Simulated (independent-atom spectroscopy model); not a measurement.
## Ta₆Fe₇: ion backscattering

Material: Ta₆Fe₇, density 13.701 g/cm³ (from a DFT-relaxed cell). Simulated ion backscattering from a thin film (Rutherford cross sections with L'Ecuyer screening, mean atomic weights, no energy loss or resonances); ideal resolution, and atoms about as light as the ion give no peak.

Conditions: 1.5 MeV ⁴He ions, scattering angle 160°.

```tsv
energy (keV)	assignment	relative intensity	kinematic factor	cross section (b/sr)
1135	Fe	14.9	0.7569	1.63
1377	Ta	100.0	0.9178	12.8
```
